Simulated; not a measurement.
# AlP: C interstitial

Level of theory: DFT PBE, scalar-relativistic, plane waves, PAW. Settings: 420 eV cutoff, 2×2×2 k-mesh, shifted by half a step, Gaussian smearing of 0.01 eV, collinear spin in charge +1, +3 alone.

Host crystal, relaxed:

```
Al P
1.0
     0.00000    2.75367    2.75367
     2.75367    0.00000    2.75367
     2.75367    2.75367    0.00000
Al P
1 1
Direct
  0.00000 0.00000 0.00000
  0.75000 0.75000 0.75000
```

Supercell of 32 atoms, rows in host cell vectors: 1 -3 1; -3 1 1; 1 1 -3. Atoms relax at the host's cell, keeping the symmetry that the supercell leaves at the site. The cell is small, so energies carry finite-size errors of tenths of an eV. The host's Kohn–Sham gap is 1.63 eV. Atoms are taken from and returned to the elements' standard states. Charged cells are corrected for image charges with the computed static dielectric tensor (mean 10.4) and aligned with the host's potential at far atoms (alignment terms reach 0.14 eV; the program doubts the alignment in some charges, where it is up to 0.14 eV). No band-filling term is added, and the Fermi level counts from the host's valence band top.

Defect: C interstitial at (0.500, 0.500, 0.500) of the host cell.

What is the formation energy of the neutral defect?

7.12 eV.

Does the neutral defect carry a moment, and how do its surroundings relax?

The neutral run had no spin polarisation, so a moment wasn't tested. The nearest neighbours before are 4 P at 2.38 Å, 6 Al at 2.75 Å; after relaxation the atoms near the site are 4 P at 2.30 Å, 6 Al at 2.79 Å; the largest move is 0.08 Å.

Charges +3, +2, +1, 0 were computed. Which is stable where in the gap?

Among the charges computed the stable one is +2 at the valence band top, changing to +1 at 0.76 eV, changing to 0 at 1.31 eV. In charge +3 the extra carrier would gain by moving to a band edge of the host, so it isn't bound in the gap. In charge +3, +1, 0 the cell has partly filled bands: a level of the defect may be part filled, the carrier may sit in the host's bands, or levels may cross between the k points, so transitions that involve it are doubtful. Other sites of the defect weren't tried. Levels between neighbouring charges: (+3/+2) -0.70 eV, (+2/+1) 0.76 eV, (+1/0) 1.31 eV.

Run times: 8 of the runs behind this took 1.9 to 95 s of wall time each (median 12 s), on 1 to 4 threads of Arm Neoverse V1 (where recorded). For example: PBE single point (32 atoms), 3.9 s on 4 threads; PBE relaxation (4 runs, 33 atoms), 18 to 95 s each on 4 threads. Launch command of the longest: `dft run input.yaml --threads 4 --pin off --max-ram 6144MiB --backend cpu --events-out ev --progress --plain --runs-dir out`. Each time covers all that its run computed. Some machines were shared with other jobs. The program was a development build.
